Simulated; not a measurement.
## ⁶⁷Zn NMR of the central transition in Zn₃P₂S₈

Cell: a Materials Project structure (computed, not necessarily an observed phase), atoms as given.

Space group P-4n2 (No. 118); a = 7.9056, c = 9.2019 Å.

```csv
site,Wyckoff,site symmetry,x,y,z
Zn1,4h,2..,0.5000,0.0000,0.4819
Zn5,2b,-4..,0.5000,0.5000,0.0000
P,4g,..2,0.7434,0.2434,0.2500
S11,8i,1,0.2478,0.5231,0.1384
S17,8i,1,0.7643,0.0335,0.1254
```

One atom of each set is listed.

The numbers come from a DFT calculation (r2SCAN, plane waves and PAW, scalar-relativistic, 500 eV cutoff, Γ-centred 4×4×3 k-points, Fermi–Dirac smearing 0.02 eV).

⁶⁷Zn has I = 5/2 and Q = 122.0 mb (Pyykkö 2018); at 16.4 T its Larmor frequency is ν₀ = 43.8 MHz. Only the quadrupole interaction is simulated: positions count from each site's isotropic chemical shift, and shift anisotropy, dipolar and J coupling are left out.

The Zn sites: Zn1 (4 atoms; 4 S at 2.33–2.44 Å); Zn5 (2 atoms; 4 S at 2.37 Å).

Fitted components of the simulated spectrum:

```
component  |C_Q| (MHz)     η
        A         3.99  0.00
        B         13.9  0.20
```

**Question.** Which site most likely gives which component?

**Answer.** By the calculation, A is Zn5, B is Zn1. An axis of threefold or higher order runs through Zn5, so V_zz lies along it and η is zero. Like point charges on the first shell alone (each adding as 1/d³) would give the same order.

With these PAW files V_zz is typically within 2 to 3 % of all-electron values, but misses above 10 % occur on Zn.

Hardware: 1 thread of Arm Neoverse V2 (aarch64; 8 cores open to the job, memory cap 2.5 GiB, no GPU), a shared host with a load of 0.7 a core. Wall time 4.1 min, CPU time 4.1 min, peak memory 2 GiB.
